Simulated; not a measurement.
Bi2Te2S (Tetradymite):

```
Bi Te S
1.0
     2.16272    1.24864   10.02359
    -2.16272    1.24864   10.02359
     0.00000   -2.49729   10.02359
Bi Te S
2 2 1
Direct
  0.39200 0.39200 0.39200
  0.60800 0.60800 0.60800
  0.78800 0.78800 0.78800
  0.21200 0.21200 0.21200
  0.00000 0.00000 0.00000
```

- Program: an electronic-structure code
- Task: single point
- Functional: PBE
- Potentials or basis: built-in PAW
- Cutoff: 420 eV (not typed: the program's choice for these potentials)
- k mesh: 7 × 7 × 7
- Occupations: fermi-dirac, width 0.05 eV
- Spin: no spin polarisation

On this cell: pressure -1.6 GPa; largest force 0.710 eV/Å; band gap on the k mesh 0.23 eV, direct.

The same run follows on a disturbed copy (atoms moved at random, drawn with an rms of 0.05 Å):

```xyz
5
Lattice="2.1627 1.2486 10.0236 -2.1627 1.2486 10.0236 0.0000 -2.4973 10.0236" Properties=species:S:1:pos:R:3 pbc="T T T"
Bi    0.0152    0.0004   11.7772
Bi   -0.0096    0.0104   18.2986
Te    0.0205   -0.0252   23.6685
Te   -0.0375   -0.0866    6.3860
S     0.0197    0.0270    0.0355
```

Question: What changes?

Answer: The energy moves by +1.3 meV/atom; pressure -1.4 GPa; largest force 0.775 eV/Å; band gap on the k mesh 0.23 eV, direct.

Forces in eV/Å, atoms in the order of the input:
```
Bi   0.012 -0.017  0.421
Bi  -0.061 -0.154 -0.438
Te  -0.024  0.073 -0.581
Te   0.130  0.271  0.714
S   -0.057 -0.174 -0.116
```

Stress tensor (GPa, compression positive):
```
-1.05  0.10 -0.31
 0.10 -1.32 -0.34
-0.31 -0.34 -1.79
```

Caveats: odd divisions of the mesh miss points on the zone boundary, where band edges often lie, so the gap on the mesh can be too wide; spin-orbit coupling is left out, which as a rule narrows the gap of such compounds by several tenths of an eV.

A k mesh can miss the band edges.

Run times: of two timed runs behind this (PBE single point; inputs of 5 atoms), the shorter took 12 s of wall time and the longer 50 s, on 2 threads of AMD EPYC 7R43 (Zen 3). Launch command: `dft run input.yaml --threads 2 --pin off --max-ram 5120MiB --backend cpu --events-out ev --progress --plain --runs-dir out`. The hosts were shared, so the times are rough. The program was a development build.
